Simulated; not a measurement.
**LaSc₃B₄O₁₂, one structure, two calculations**

Cell: a computed structure from the Materials Project (it need not be an observed phase), taken as it stands.

Space group R32:H (No. 155); a = 9.8334, c = 7.9335 Å, γ = 120.00°.

```csv
site,Wyckoff,site symmetry,x,y,z
La,3b,32,0.0000,0.0000,0.5000
Sc,9e,.2,0.5487,0.5487,0.5000
B5,3a,32,0.0000,0.0000,0.0000
B6,9d,.2,0.1159,0.7826,0.3333
O9,9d,.2,0.5265,0.1931,0.3333
O10,9d,.2,0.0773,0.3333,0.3333
O13,18f,1,0.2128,0.1924,0.3179
```

One atom of each set is listed; the run and its k-mesh use a cell of 20 atoms with edges of 6.26, 6.26, 6.26 Å.

First run. Level of theory: DFT, PBE, plane waves and PAW, scalar-relativistic, 420 eV cutoff, Γ-centred 4×4×4 k-points, Fermi–Dirac smearing 0.02 eV.

```
site  V_zz (10²¹ V/m²)     η
  La             -7.09  0.00
  Sc             -1.57  0.16
  B5              2.68  0.00
  B6              2.61  0.07
  O9             -6.26  0.83
 O10             -5.13  0.97
 O13             -5.49  0.89
```

Second run. The same atoms and settings, except that spin–orbit coupling is included (fully relativistic PAW files).

(1) What does the second run give?

## Answers

(1) 

```csv
site,V_zz,η,change of V_zz
La,-7.10,0.00,-0.01
Sc,-1.57,0.16,0.00
B5,2.68,0.00,0.00
B6,2.61,0.07,0.00
O9,-6.26,0.83,0.00
O10,-5.13,0.97,0.00
O13,-5.49,0.89,0.00
```

No V_zz moves by more than 0.01.

At this cell the principal stresses reach 5 GPa in size with PBE, which can matter for small gradients. The largest force is 0.3 eV/Å, so the atoms aren't at the calculated equilibrium and relaxing them would move these values.

Time and hardware: one of the runs behind this (20 atoms in its input), needed 17 s of wall time on one thread of AMD EPYC 9R45 (Zen 5). The command was `dft run input.yaml --threads 1 --pin off --max-ram 2560MiB --backend cpu --events-out ev --progress --plain --runs-dir out`. The host was shared with other jobs. The program was a development build.
